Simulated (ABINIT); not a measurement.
Input of an ABINIT 10.8.3 (patched build) run:

Contents of run.abi:

```
pp_dirpath "./"
pseudos "Br.GGA_PBE-JTH.xml, H.GGA_PBE-JTH.xml"

acell 7.8241033991 7.7696241863 7.4798086769
rprim
     0.0000000000     0.6811039425     0.7321867382
     0.6755428815     0.0000000000     0.7373207004
     0.7017177227     0.7124550776     0.0000000000
ntypat 2
znucl 35 1
natom 2
typat 1 2
xred
     0.4933150000     0.4896190000     0.5164060000
     0.0063490000    -0.0042020000     0.0025160000
chkprim 0
chksymtnons 0
tolsym 1.0e-6

ecut 25.0
pawecutdg 47.0

kptopt 1
ngkpt 8 8 8
nshiftk 1
shiftk 0.0 0.0 0.0

ixc 11

nband 8
occopt 3
tsmear 0.05 eV

nstep 100
tolvrs 1.0e-9

iomode 3
prtwf 0
prtden 0
prteig 0
prtebands 0
```

Potentials or basis: JTH PAW PBE v2.0.

The run is started by

```console
$ abinit run.abi > log 2>&1
```

(1) Predict the band gap on the k mesh.

(2) Predict the pressure.

(3) What does it give for the largest force?

## Answers

(1) none (metal or under the smearing width).

(2) -7.0 GPa.

(3) 0.139 eV/Å.

Time and hardware: the PBE single point behind this (2 atoms in its input) needed 2.6 min of wall time on one thread of Arm Neoverse N1. The host was shared with other jobs, which can slow a run.
